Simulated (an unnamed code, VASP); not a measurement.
One calculation of InP, two programs

INCAR

```
SYSTEM = InP
PREC = Accurate ; ENCUT = 520
EDIFF = 1E-7 ; ISMEAR = 0
SIGMA = 0.05 ; LREAL = .FALSE.
LASPH = .TRUE. ; NELM = 100
ALGO = Normal ; ISIF = 2
LWAVE = .FALSE. ; LCHARG = .TRUE.
GGA = PE ; LELF = .TRUE.
LVHAR = .TRUE. ; NBANDS = 16
```

Contents of KPOINTS:

```
regular mesh
0
G
  8 8 8
  0 0 0
```

POSCAR

```
InP
1.0
    0.0219787500      2.9305000000      2.9305000000
    2.9305000000      0.0219787500      2.9305000000
    2.9524787500      2.9524787500      0.0000000000
In P
1 1
Direct
    0.0000000000      0.0000000000      0.0000000000
    0.7500000000      0.7500000000      0.7500000000
```

Input for the unnamed code:

```yaml
crystal:
  lattice:
    - [0.02197875, 2.9305, 2.9305]
    - [2.9305, 0.02197875, 2.9305]
    - [2.95247875, 2.95247875, 0.0]
  atoms:
    - { symbol: In, position: [0.0, 0.0, 0.0] }
    - { symbol: P, position: [0.75, 0.75, 0.75] }
basis:
  ecutwfc: 420
kpoints:
  mp_grid: { grid: [8, 8, 8] }
hamiltonian:
  xc: pbe
scf:
  occupations: { method: gaussian, width: 0.05 }
output:
  forces: true
  stress: true
  eigenvalues: true
  write_density: true
  write_potential: true
  elf: true
  volumetric_format: npy
```

Change from the starting cell: strain +0.0150 x Voigt [0, 0, 0, 0, 0, 1], atoms carried along.

Alike in both runs: task single point; functional PBE; k mesh 8 × 8 × 8; occupations gaussian, width 0.05 eV; no spin polarisation.

|  | VASP | unnamed code |
| --- | --- | --- |
| version | VASP 6.6.1 | unnamed code |
| potentials or method | VASP PAW PBE potentials, release 64 (In_d, P) | scalar-relativistic, plane waves, PAW |
| plane-wave cutoff (eV) | 520 | 420 |
| valence electrons in the cell | 18 | 18 |

|  | VASP | unnamed code | unnamed code less VASP |
| --- | --- | --- | --- |
| gap on the k mesh at the Fermi level (eV) | 0.69 | 0.69 | +0.004 |
| least direct gap on the mesh (eV) | 0.69 | 0.69 | +0.004 |
| pressure (GPa) | 3.3 | 3.4 | +0.05 |
| largest component of the traceless stress (GPa) | 1.09 | 1.09 | +0.002 |
| rms of the force components (eV/Å) | 0.075 | 0.076 | +0.0008 |

Atom by atom the forces differ by 0.001 eV/Å (rms over components). With one functional, cell and mesh, what is left measures potentials, basis and numerics.

Caveats: spin-orbit coupling is left out, which moves the levels of the heavy elements.

Run times:

|  | unnamed code | VASP |
| --- | --- | --- |
| wall time | 9.4 s | not given |
| run on | 1 thread | 1 core |
| processor | Arm Neoverse V1 | Intel Xeon Platinum 8259CL (Skylake/Cascade Lake) |
| launch command | `dft run input.yaml --threads 1 --pin off --max-ram 2560MiB --backend cpu --events-out ev --progress --plain --runs-dir out` | `mpirun -np 1 vasp_std > vasp.out` |

Each time is that of a single run on a host shared with other jobs, which can slow it. A time includes anything else that the run computed. The unnamed code was a development build. These times show the scale of the cost.
